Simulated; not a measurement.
**Ti₂SnC: do energies and stresses tell the same story?**

The calculation used DFT PBE, scalar-relativistic, plane waves, PAW.

Settings: cutoff 420 eV, Γ-centred mesh 12×12×4 on the computed 8-atom cell, Gaussian smearing of 0.10 eV; no spin polarisation.

Relaxed cell: P6_3/mmc, a = 3.176 Å, b = 3.176 Å, c = 13.794 Å, α = 90.00°, β = 90.00°, γ = 120.00°, 8 atoms in the primitive cell. Whether it is the stable form of this composition wasn't checked.

Energies at zero smearing and pressures from the stress tensor, at volumes with shape and atoms relaxed:
```tsv
V (Å³/atom)	E − E(first) (meV/atom)	P (GPa)
13.253	0.00	23.16
13.705	-54.67	15.84
14.157	-90.30	9.64
14.609	-109.83	4.40
15.060	-115.76	-0.02
15.512	-110.28	-3.72
15.964	-95.27	-6.79
16.566	-63.28	-10.01
```

Check P = −dE/dV between neighbouring volumes, and get the bulk modulus from the pressures alone.

With 1 eV/Å³ = 160.2 GPa:
| middle V (Å³/atom) | −ΔE/ΔV (GPa) | mean P (GPa) |
| --- | --- | --- |
| 13.479 | 19.386 | 19.498 |
| 13.931 | 12.636 | 12.739 |
| 14.383 | 6.924 | 7.020 |
| 14.834 | 2.105 | 2.192 |
| 15.286 | -1.944 | -1.868 |
| 15.738 | -5.324 | -5.253 |
| 16.265 | -8.508 | -8.400 |

The two differ by 0.11 GPa at most. The mean of two end pressures misses the average over a step by about ΔV² P″/12, up to 0.10 GPa here; with that taken off 0.03 GPa remains. The stress is the derivative of the free energy, not of the energy at zero smearing, and with free energies 0.01 GPa remains. Around V = 15.060 Å³/atom, the two neighbours give B = −V ΔP/ΔV = 15.060 × 8.12 / 0.904 = 135.3 GPa, against B0 = 133.9 GPa from the Birch–Murnaghan fit of the energies.

Cost: 9 runs of about 16 core-minutes in all, on Arm Neoverse V1 (shared hosts).